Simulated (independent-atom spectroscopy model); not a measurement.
YbSb: calculated X-ray and electron spectroscopy data

Density 7.536 g/cm³ (from a DFT-relaxed cell); formula mass 295 g/mol; mass fractions Yb 58.7 %, Sb 41.3 %.

**Electron mean free paths.** Calculated: TPP-2M for λ, Dirac partial waves of free atoms for elastic scattering, and the effective attenuation length L = λ(1 − 0.738 ω), ω being the single-scattering albedo. The TPP-2M gap parameter is set to 0, which shortens the paths if the solid is an insulator. Both formulas are extrapolated above 2 keV.

TPP-2M valence count per formula unit: 13; free-electron plasmon energy 16.6 eV.

```tsv
energy (eV)	inelastic λ (nm)	elastic (nm)	transport (nm)	albedo	attenuation length (nm)
128	0.580	0.477	1.86	0.238	0.478
200	0.714	0.554	2.30	0.237	0.590
300	0.904	0.653	2.45	0.269	0.724
700	1.61	0.975	3.81	0.296	1.25
838	1.83	1.07	4.47	0.290	1.44
2000	3.57	1.66	11.3	0.241	2.94
3000	4.95	2.06	18.8	0.209	4.18
8000	11.1	3.60	73.4	0.132	10.0
```

**X-ray optical constants.** Calculated from Henke scattering factors for independent atoms, n = 1 − δ + iβ; rough below about 100 eV and near edges. The attenuation length counts photoabsorption alone, and no critical angle is given where β exceeds 0.3 δ.

| hν (eV) | δ | β | attenuation length (μm) | critical angle (°) |
| --- | --- | --- | --- | --- |
| 323 | 4.151e-03 | 2.793e-03 | 0.109 | – |
| 676.8 | 1.527e-03 | 1.099e-03 | 0.133 | – |
| 1253.6 | 5.562e-04 | 1.986e-04 | 0.396 | – |
| 1480 | 3.490e-04 | 1.166e-04 | 0.572 | – |
| 1740 | 3.073e-04 | 1.639e-04 | 0.346 | – |
| 4510.8 | 5.637e-05 | 1.245e-05 | 1.76 | 0.608 |
| 11500 | 9.426e-06 | 1.157e-06 | 7.42 | 0.249 |
| 22162.9 | 2.588e-06 | 1.048e-07 | 42.5 | 0.130 |

The total electron density is 1.86 per Å³.

**Photoelectron survey.** Simulated without chemical shifts from Dirac-Slater cross sections, dipole angular factors and TPP-2M paths; analyser transmission is flat. The TPP-2M gap parameter is set to 0, which shortens the paths if the solid is an insulator. At this photon energy non-dipole terms are ignored and TPP-2M is extrapolated. Listed are full shells bound by more than 14 eV, with kinetic energy above 150 eV and area above 1 % of the strongest (a doublet is listed only if both partners pass the cuts on binding and kinetic energy, and then whole if its stronger partner passes 1 %); Auger lines and the 2s levels of N, O and F are left out, and shallow levels are bands in real solids.

Conditions: photon energy 9251.7 eV, 60° between source and analyser.

```
binding energy (eV)  assignment  relative intensity
               24.1    Yb 5p3/2                 2.4
               30.3    Yb 5p1/2                 1.5
               52.0       Yb 5s                 2.0
               95.6       Sb 4p                 7.4
              153.2       Sb 4s                 4.4
              182.4    Yb 4d5/2                 9.0
              191.2    Yb 4d3/2                 6.9
              339.7    Yb 4p3/2                19.4
              388.7    Yb 4p1/2                11.5
              480.5       Yb 4s                11.7
              528.2    Sb 3d5/2                 5.6
              537.5    Sb 3d3/2                 4.1
              766.4    Sb 3p3/2                24.1
              812.7    Sb 3p1/2                13.9
              940.0       Sb 3s                19.6
             1528.0    Yb 3d5/2                41.3
             1576.0    Yb 3d3/2                31.1
             1950.0    Yb 3p3/2                75.7
             2173.0    Yb 3p1/2                43.1
             2398.0       Yb 3s                38.0
             4132.0    Sb 2p3/2               100.0
             4380.0    Sb 2p1/2                56.2
             4698.0       Sb 2s                58.2
```

**Electron-excited X-ray lines.** Simulated for a thin foil from relativistic binary-encounter-Bethe cross sections with tabulated yields, Coster-Kronig feeding and branching; no absorption or detector response. Only a fixed set of main lines is modelled (Kα, Kβ; from Sc Lℓ, Lη, Lα, Lβ1-4,6,15, Lγ1-3; from Gd Mα and Mβ, which are rough), and Siegbahn partners within 80 eV are merged at their weighted mean. Lines under 0.5 % are left out.

Conditions: 200 keV beam, spectrum up to 40 keV.

Peaks as energy (keV) (assignment, relative intensity): 1.522 (Yb Mα1,2, 100.0), 1.570 (Yb Mβ, 25.9), 3.188 (Sb Lℓ, 2.4), 3.437 (Sb Lη, 0.80), 3.604 (Sb Lα1,2, 63.7), 3.844 (Sb Lβ1, 27.9), 3.915 (Sb Lβ3,4, 10.7), 4.101 (Sb Lβ2,15, 8.0), 4.349 (Sb Lγ1, 3.6), 4.600 (Sb Lγ2,3, 2.2), 6.545 (Yb Lℓ, 2.7), 7.411 (Yb Lα1,2, 59.9), 7.580 (Yb Lη, 0.67), 8.313 (Yb Lβ4, 4.9), 8.402 (Yb Lβ1, 25.1), 8.456 (Yb Lβ6, 0.63), 8.537 (Yb Lβ3, 6.5), 8.757 (Yb Lβ2,15, 10.2), 9.780 (Yb Lγ1, 4.5), 10.121 (Yb Lγ2,3, 2.8), 26.111 (Sb Kα2, 5.6), 26.359 (Sb Kα1, 10.4), 29.710 (Sb Kβ1,3, 2.9), 30.393 (Sb Kβ2, 0.57).
